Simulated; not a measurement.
Runs of the program on TiNi. It takes space group P2_1/m (No. 11, monoclinic). The conventional cell has a = 2.884 Å, b = 4.106 Å, c = 4.667 Å, α = 90.00°, β = 97.94°, γ = 90.00°. Ni (site symmetry m) is surrounded by 7 Ti at 2.51 to 2.62 Å and 4 Ni at 2.61 to 2.88 Å. Around Ti (site symmetry m) lie 7 Ni at 2.51 to 2.62 Å and 2 Ti at 2.88 Å.

```csv
potentials or basis,cutoff (eV),basis error allowed,pressure (GPa),moment (μB),largest force (eV/Å)
all-electron PAW datasets made for the crystal,300,-,-5.9,0.00,0.14
"all-electron LAPW, inner shells corrected to Dirac's equation",274,0.002 eV/atom,-5.9,0.00,0.14
"all-electron LAPW, scalar-relativistic",274,0.002 eV/atom,-5.9,0.00,0.14
"all-electron LAPW, non-relativistic",274,0.002 eV/atom,-3.6,0.00,(a)
```

Alike in all rows: task band structure; level PBEsol; spin collinear, ferromagnetic start; cell as given; k mesh 9 × 7 × 6; smearing fermi-dirac 0.05 eV.

**Question.** Estimate the missing entries.

**Answer.** (a) 0.09.

Caveats: the starting moments weren't kept.

Cost: 4 timed runs behind this (PBEsol band structure; inputs of 4 atoms) took 49 to 53 s of wall time each, on 4 threads of Arm Neoverse V2. The hosts were shared, and the program was a development build.
